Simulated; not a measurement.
Crystal: EuAl4.

```
Eu Al
1.0
    -2.16794    2.16794    5.59596
     2.16794   -2.16794    5.59596
     2.16794    2.16794   -5.59596
Eu Al
1 4
Direct
  0.00000 0.00000 0.00000
  0.38578 0.38578 0.00000
  0.61422 0.61422 0.00000
  0.25000 0.75000 0.50000
  0.75000 0.25000 0.50000
```

The cell is a database's computed one.

Base run:

```yaml
Program: an electronic-structure code
Functional: PBE
Potentials_or_basis: built-in PAW
Cutoff: "420 eV (not typed: the program's choice for these potentials)"
k_mesh: 7 × 7 × 7
Occupations: fermi-dirac, width 0.05 eV
Spin: collinear spin, ferromagnetic start
Starting_moments: "[1.8, 0.0, 0.0, 0.0, 0.0] μB"
Fixed_moment: 1.8 μB
```

Its results: pressure 3.6 GPa; site moments Eu +5.72; Al -0.32, -0.33 μB; largest force 0.346 eV/Å.

Q: After a change of settings the same cell gave: pressure 0.7 GPa; site moments Eu +6.44; Al -0.12 μB; largest force 0.148 eV/Å. Which change was it?
A. fixed moment from 1.8 μB to 8.8 μB; moments at the start from [1.8, 0.0, 0.0, 0.0, 0.0] to [8.8, 0.0, 0.0, 0.0, 0.0]
B. fixed moment from 1.8 μB to 10.5 μB; moments at the start from [1.8, 0.0, 0.0, 0.0, 0.0] to [10.5, 0.0, 0.0, 0.0, 0.0]
C. fixed moment from 1.8 μB to 14 μB; moments at the start from [1.8, 0.0, 0.0, 0.0, 0.0] to [14.0, 0.0, 0.0, 0.0, 0.0]
D. fixed moment from 1.8 μB to 5.2 μB; moments at the start from [1.8, 0.0, 0.0, 0.0, 0.0] to [5.2, 0.0, 0.0, 0.0, 0.0]

A: D.

Caveats: the total moment is fixed, so each spin has its own Fermi level; the thresholds are loose for stress.

Time and hardware: 7 timed runs behind this (PBE single point; inputs of 5 atoms) needed 8.2 to 24 s of wall time each (median 11 s), on 2 threads of Arm Neoverse V1. Launch command: `dft run input.yaml --threads 2 --pin off --max-ram 5632MiB --backend cpu --events-out ev --progress --plain --runs-dir out`. The hosts were shared with other jobs. The program was a development build.
